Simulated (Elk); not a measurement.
Magneto-optics of GdZn (Pm-3m)

```yaml
crystal:
  lattice:
    - [3.61800, 0.00000, 0.00000]
    - [0.00000, 3.61800, 0.00000]
    - [0.00000, 0.00000, 3.61800]
  atoms:
    - { symbol: Gd, position: [0.00000, 0.00000, 0.00000] }
    - { symbol: Zn, position: [0.50000, 0.50000, 0.50000] }
```

The geometry is a structure as deposited in COD, held fixed and not relaxed.

Settings: LDA, 9×9×9 k mesh, Fermi–Dirac smearing of 0.05 eV. Elk is version 11.2.3 with local patches, all-electron APW+lo. Site moments are integrated in spheres about the atoms. Seed fields start moments on Gd1↑.

Spin–orbit coupling is on, with moments along z. The ground state is converged again, to looser thresholds, on a 14×14×14 mesh, where the moments are read and the optical conductivity of independent particles is summed with a Lorentzian width of 0.3 eV and a Drude term of the same width. θ + iε = −σxy/(σxx √(1 + 4πiσxx/ω)) for light along z, polarised along x, and the spin magnetisation along +z, which has the majority spins' angular momentum along −z.

```json
{"ħω (eV)": "0.40", "rotation θ (°)": "-0.083", "ellipticity ε (°)": "+0.042", "Re σxx (10¹⁵ s⁻¹)": "4.64", "ω Im σxy (10³⁰ s⁻²)": "+0.037"}
{"ħω (eV)": "0.60", "rotation θ (°)": "-0.099", "ellipticity ε (°)": "+0.023", "Re σxx (10¹⁵ s⁻¹)": "4.18", "ω Im σxy (10³⁰ s⁻²)": "+0.043"}
{"ħω (eV)": "0.80", "rotation θ (°)": "-0.114", "ellipticity ε (°)": "+0.017", "Re σxx (10¹⁵ s⁻¹)": "4.24", "ω Im σxy (10³⁰ s⁻²)": "+0.053"}
{"ħω (eV)": "1.00", "rotation θ (°)": "-0.140", "ellipticity ε (°)": "-0.004", "Re σxx (10¹⁵ s⁻¹)": "4.48", "ω Im σxy (10³⁰ s⁻²)": "+0.085"}
{"ħω (eV)": "1.20", "rotation θ (°)": "-0.165", "ellipticity ε (°)": "-0.030", "Re σxx (10¹⁵ s⁻¹)": "4.69", "ω Im σxy (10³⁰ s⁻²)": "+0.132"}
{"ħω (eV)": "1.40", "rotation θ (°)": "-0.183", "ellipticity ε (°)": "-0.103", "Re σxx (10¹⁵ s⁻¹)": "4.78", "ω Im σxy (10³⁰ s⁻²)": "+0.203"}
{"ħω (eV)": "1.60", "rotation θ (°)": "-0.153", "ellipticity ε (°)": "-0.175", "Re σxx (10¹⁵ s⁻¹)": "4.66", "ω Im σxy (10³⁰ s⁻²)": "+0.215"}
{"ħω (eV)": "1.80", "rotation θ (°)": "-0.073", "ellipticity ε (°)": "-0.254", "Re σxx (10¹⁵ s⁻¹)": "4.49", "ω Im σxy (10³⁰ s⁻²)": "+0.167"}
{"ħω (eV)": "2.00", "rotation θ (°)": "+0.060", "ellipticity ε (°)": "-0.244", "Re σxx (10¹⁵ s⁻¹)": "4.41", "ω Im σxy (10³⁰ s⁻²)": "+0.033"}
{"ħω (eV)": "2.20", "rotation θ (°)": "+0.126", "ellipticity ε (°)": "-0.162", "Re σxx (10¹⁵ s⁻¹)": "4.30", "ω Im σxy (10³⁰ s⁻²)": "-0.073"}
{"ħω (eV)": "2.39", "rotation θ (°)": "+0.132", "ellipticity ε (°)": "-0.108", "Re σxx (10¹⁵ s⁻¹)": "4.15", "ω Im σxy (10³⁰ s⁻²)": "-0.101"}
{"ħω (eV)": "2.59", "rotation θ (°)": "+0.153", "ellipticity ε (°)": "-0.087", "Re σxx (10¹⁵ s⁻¹)": "4.11", "ω Im σxy (10³⁰ s⁻²)": "-0.129"}
{"ħω (eV)": "2.79", "rotation θ (°)": "+0.206", "ellipticity ε (°)": "-0.035", "Re σxx (10¹⁵ s⁻¹)": "4.21", "ω Im σxy (10³⁰ s⁻²)": "-0.219"}
{"ħω (eV)": "2.99", "rotation θ (°)": "+0.206", "ellipticity ε (°)": "+0.072", "Re σxx (10¹⁵ s⁻¹)": "4.20", "ω Im σxy (10³⁰ s⁻²)": "-0.271"}
{"ħω (eV)": "3.19", "rotation θ (°)": "+0.152", "ellipticity ε (°)": "+0.131", "Re σxx (10¹⁵ s⁻¹)": "4.07", "ω Im σxy (10³⁰ s⁻²)": "-0.220"}
{"ħω (eV)": "3.39", "rotation θ (°)": "+0.106", "ellipticity ε (°)": "+0.185", "Re σxx (10¹⁵ s⁻¹)": "3.88", "ω Im σxy (10³⁰ s⁻²)": "-0.163"}
{"ħω (eV)": "3.59", "rotation θ (°)": "+0.023", "ellipticity ε (°)": "+0.193", "Re σxx (10¹⁵ s⁻¹)": "3.76", "ω Im σxy (10³⁰ s⁻²)": "-0.058"}
{"ħω (eV)": "3.79", "rotation θ (°)": "-0.006", "ellipticity ε (°)": "+0.182", "Re σxx (10¹⁵ s⁻¹)": "3.69", "ω Im σxy (10³⁰ s⁻²)": "-0.022"}
{"ħω (eV)": "3.99", "rotation θ (°)": "-0.043", "ellipticity ε (°)": "+0.209", "Re σxx (10¹⁵ s⁻¹)": "3.71", "ω Im σxy (10³⁰ s⁻²)": "+0.024"}
{"ħω (eV)": "4.19", "rotation θ (°)": "-0.140", "ellipticity ε (°)": "+0.202", "Re σxx (10¹⁵ s⁻¹)": "3.61", "ω Im σxy (10³⁰ s⁻²)": "+0.166"}
{"ħω (eV)": "4.39", "rotation θ (°)": "-0.198", "ellipticity ε (°)": "+0.129", "Re σxx (10¹⁵ s⁻¹)": "3.42", "ω Im σxy (10³⁰ s⁻²)": "+0.247"}
{"ħω (eV)": "4.59", "rotation θ (°)": "-0.228", "ellipticity ε (°)": "+0.031", "Re σxx (10¹⁵ s⁻¹)": "3.29", "ω Im σxy (10³⁰ s⁻²)": "+0.275"}
{"ħω (eV)": "4.79", "rotation θ (°)": "-0.148", "ellipticity ε (°)": "-0.079", "Re σxx (10¹⁵ s⁻¹)": "3.26", "ω Im σxy (10³⁰ s⁻²)": "+0.181"}
{"ħω (eV)": "4.99", "rotation θ (°)": "-0.015", "ellipticity ε (°)": "-0.059", "Re σxx (10¹⁵ s⁻¹)": "3.26", "ω Im σxy (10³⁰ s⁻²)": "+0.020"}
{"ħω (eV)": "5.19", "rotation θ (°)": "+0.034", "ellipticity ε (°)": "+0.040", "Re σxx (10¹⁵ s⁻¹)": "3.20", "ω Im σxy (10³⁰ s⁻²)": "-0.042"}
{"ħω (eV)": "5.39", "rotation θ (°)": "+0.027", "ellipticity ε (°)": "+0.154", "Re σxx (10¹⁵ s⁻¹)": "3.19", "ω Im σxy (10³⁰ s⁻²)": "-0.037"}
{"ħω (eV)": "5.59", "rotation θ (°)": "-0.094", "ellipticity ε (°)": "+0.264", "Re σxx (10¹⁵ s⁻¹)": "3.24", "ω Im σxy (10³⁰ s⁻²)": "+0.117"}
{"ħω (eV)": "5.79", "rotation θ (°)": "-0.267", "ellipticity ε (°)": "+0.239", "Re σxx (10¹⁵ s⁻¹)": "3.27", "ω Im σxy (10³⁰ s⁻²)": "+0.371"}
{"ħω (eV)": "5.99", "rotation θ (°)": "-0.367", "ellipticity ε (°)": "+0.129", "Re σxx (10¹⁵ s⁻¹)": "3.24", "ω Im σxy (10³⁰ s⁻²)": "+0.533"}
{"ħω (eV)": "6.19", "rotation θ (°)": "-0.405", "ellipticity ε (°)": "+0.003", "Re σxx (10¹⁵ s⁻¹)": "3.13", "ω Im σxy (10³⁰ s⁻²)": "+0.578"}
{"ħω (eV)": "6.39", "rotation θ (°)": "-0.382", "ellipticity ε (°)": "-0.108", "Re σxx (10¹⁵ s⁻¹)": "2.96", "ω Im σxy (10³⁰ s⁻²)": "+0.498"}
{"ħω (eV)": "6.59", "rotation θ (°)": "-0.344", "ellipticity ε (°)": "-0.199", "Re σxx (10¹⁵ s⁻¹)": "2.78", "ω Im σxy (10³⁰ s⁻²)": "+0.383"}
{"ħω (eV)": "6.78", "rotation θ (°)": "-0.257", "ellipticity ε (°)": "-0.287", "Re σxx (10¹⁵ s⁻¹)": "2.65", "ω Im σxy (10³⁰ s⁻²)": "+0.209"}
{"ħω (eV)": "6.98", "rotation θ (°)": "-0.123", "ellipticity ε (°)": "-0.300", "Re σxx (10¹⁵ s⁻¹)": "2.51", "ω Im σxy (10³⁰ s⁻²)": "+0.012"}
```

Q: What spin and orbital moments go with this spectrum?

A: Site moments (μB): Gd1 6.96, Zn2 0.01. Cell moment 7.19 μB. Orbital moments in the spheres (μB, signed like the spin moments): Gd1 +0.228, Zn2 -0.002.

Elk makes no search for lower states. An unnamed-code run of the same cell ends with similar spin moments, but no second code checked the orbital moments or the optical spectrum, which moves with the basis, the empty states and the mesh. Without U a semilocal functional puts the f levels too near the Fermi level, which can change moments and the order of magnetic states; site and cell moments are spin moments. With open f shells a run can end in a state that isn't the lowest. Elk adds the coupling by second variation, which makes splittings of heavy p states low. The magnetic state is the one that this cell and start allow. It needn't be the compound's measured order, which may need a larger cell or be absent.

Run time: the Elk run behind this (2 atoms in its input) needed 7.5 min of wall time on 2 threads of Arm Neoverse V1. The command was `OMP_NUM_THREADS=2 elk`. The host was shared with other jobs, which can slow a run.
